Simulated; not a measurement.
## How much do the gradients of Cs3ZnH5 depend on the method?

Cell: a computed structure from the Materials Project (it need not be an observed phase), atoms as given.

```cif
data_Cs3ZnH5
_symmetry_space_group_name_H-M 'I4/mcm'
_symmetry_Int_Tables_number 140
_cell_length_a 8.2476
_cell_length_b 8.2476
_cell_length_c 12.2128
_cell_angle_alpha 90.000
_cell_angle_beta 90.000
_cell_angle_gamma 90.000
loop_
_atom_site_label
_atom_site_type_symbol
_atom_site_symmetry_multiplicity
_atom_site_Wyckoff_symbol
_atom_site_fract_x
_atom_site_fract_y
_atom_site_fract_z
Cs1 Cs 8 h 0.6789 0.1789 0.0000
Cs5 Cs 4 a 0.0000 0.0000 0.2500
Zn Zn 4 b 0.5000 0.0000 0.2500
H9 H 16 l 0.6148 0.1148 0.3299
H17 H 4 c 0.0000 0.0000 0.5000
```

One atom of each set is listed; the run and its k-mesh use a cell of 18 atoms with edges of 8.44, 8.44, 8.44 Å.

First run. Level of theory: DFT, PBE, plane waves and PAW, scalar-relativistic, 420 eV cutoff, Γ-centred 5×5×5 k-points, Fermi–Dirac smearing 0.02 eV.

| site | V_zz (10²¹ V/m²) | η |
| --- | --- | --- |
| Cs1 | -4.84 | 0.28 |
| Cs5 | -4.48 | 0.00 |
| Zn | -0.77 | 0.00 |
| H9 | 0.70 | 0.01 |

Second run. The same atoms and settings, except that the functional is r2SCAN and the cutoff is 500 eV.

**Question.** What does the second run give?

**Answer.** 

| site | V_zz | η | change of V_zz |
| --- | --- | --- | --- |
| Cs1 | -5.01 | 0.25 | -0.17 |
| Cs5 | -4.71 | 0.00 | -0.23 |
| Zn | -0.75 | 0.00 | +0.02 |
| H9 | 0.69 | 0.01 | -0.01 |

The largest change of V_zz is on Cs5, from -4.48 to -4.71. In per cent, |V_zz| changes by +4 to +5 on Cs, -3 on Zn, -1 on H (all sites that start above 0.5). Sites with |V_zz| of 0.02 or less aren't listed.

Without spin–orbit coupling (the program notes it for Cs) the gradients can shift by some per cent, and by up to a factor of two, as the program warns.
For the second run: With these PAW files V_zz is typically within 2 to 3 % of all-electron values, but misses above 10 % occur on Zn.

Timing: of two timed runs behind this (inputs of 18 atoms), the shorter needed 60 s of wall time and the longer 2 min, on one thread of Arm Neoverse V1. Launch command: `dft run input.yaml --threads 1 --pin off --max-ram 2560MiB --backend cpu --events-out ev --progress --plain --runs-dir out`. The hosts were shared with other jobs. The program was a development build.
